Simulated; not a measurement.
## CrPb$_{2}$O$_{5}$: reading a single point

```
Pb Cr O
1.0
     0.00000    5.79409    0.00000
     7.14319   -2.89705    0.00000
     3.10088    0.00000   -6.59301
Pb Cr O
4 2 10
Direct
  0.02039 0.04078 0.73307
  0.97961 0.95922 0.26693
  0.35691 0.71382 0.11279
  0.64309 0.28618 0.88721
  0.32999 0.65998 0.65950
  0.67001 0.34002 0.34050
  0.40740 0.81480 0.40720
  0.59260 0.18520 0.59280
  0.20430 0.40860 0.70420
  0.79570 0.59140 0.29580
  0.58420 0.70340 0.77280
  0.88080 0.29660 0.22720
  0.41580 0.29660 0.22720
  0.11920 0.70340 0.77280
  0.24740 0.00000 0.00000
  0.75260 0.00000 0.00000
```

The numbers come from plane-wave PAW DFT: PBE, no spin polarisation, 420 eV, 5×5×4 Γ-centred k points, fermi-dirac occupations (width 0.0509 eV). Nothing was relaxed.

- Electronic structure: The gap on the k mesh is 1.74 eV; the mesh may miss the band edges, so the true gap of this level can be smaller.
- Stress: The pressure is -2.8 GPa (compression positive), so with the atoms held at these fractions the cell would first shrink; the forces are large, so a full relaxation may end otherwise.
- Band edges: Within 0.7 eV of the edges, the states project mainly on O p (72 %) and Pb s (16 %) below the gap and on Cr d (52 %) and O p (37 %) above it.
- Formation energy: -1.57 eV an atom against the elements' usual phases (free molecules for gases, crystals otherwise, with no correction for O₂ or N₂), so it is bound against them; other compounds may still compete. Relaxing would lower it.
- Forces: The largest is on O7 (and as large on other atoms): 1.02 eV/Å, components (-0.38, 0.00, -0.95). It makes 11° with the line to a nearest neighbour, Cr5 at 1.69 Å, pointing towards it.

Origin: a database entry at a rescaled volume. Caveats: no spin polarisation, so a magnetic state may lie lower; an odd or shifted mesh can miss the band edges, so this level's true gap may be smaller; no spin-orbit coupling, which can shift this gap by tenths of an eV.

Time and hardware: the run behind this (16 atoms in its input) took 96 s of wall time on one thread (processor not recorded). The program was a development build.
